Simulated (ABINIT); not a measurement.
Crystal: CaF2 (Fluorite).

```
Ca F
1.0
     0.00000    2.73100    2.73100
     2.73100    0.00000    2.73100
     2.73100    2.73100    0.00000
Ca F
1 2
Direct
  0.00000 0.00000 0.00000
  0.75000 0.75000 0.75000
  0.25000 0.25000 0.25000
```

Program: ABINIT 10.8.3 (patched build). Alike in all runs: task band structure; no spin polarisation; cell as given; k mesh 8 × 8 × 8; cutoff (eV) 626; smearing fermi-dirac 0.05 eV.

Problem. Order these runs on this cell by their pressure, lowest first.
A. level PBE; potentials or basis JTH PAW PBE v2.0
B. level LDA; potentials or basis JTH PAW LDA v2.0
C. level PBEsol; potentials or basis JTH PAW PBE v2.0

Solution. B (-6.7 GPa), C (-2.1 GPa), A (2.0 GPa).

Caveats: the PAW data sets were made with another functional, which shifts forces and pressure a little (some runs).

Wall-clock times with 3 atoms in the input: LDA band structure, 61 s; PBE band structure, 63 s; PBEsol band structure, 67 s. They ran on one thread of Arm Neoverse V2. The times give a sense of scale, and aren't a controlled comparison. The hosts were shared with other jobs.
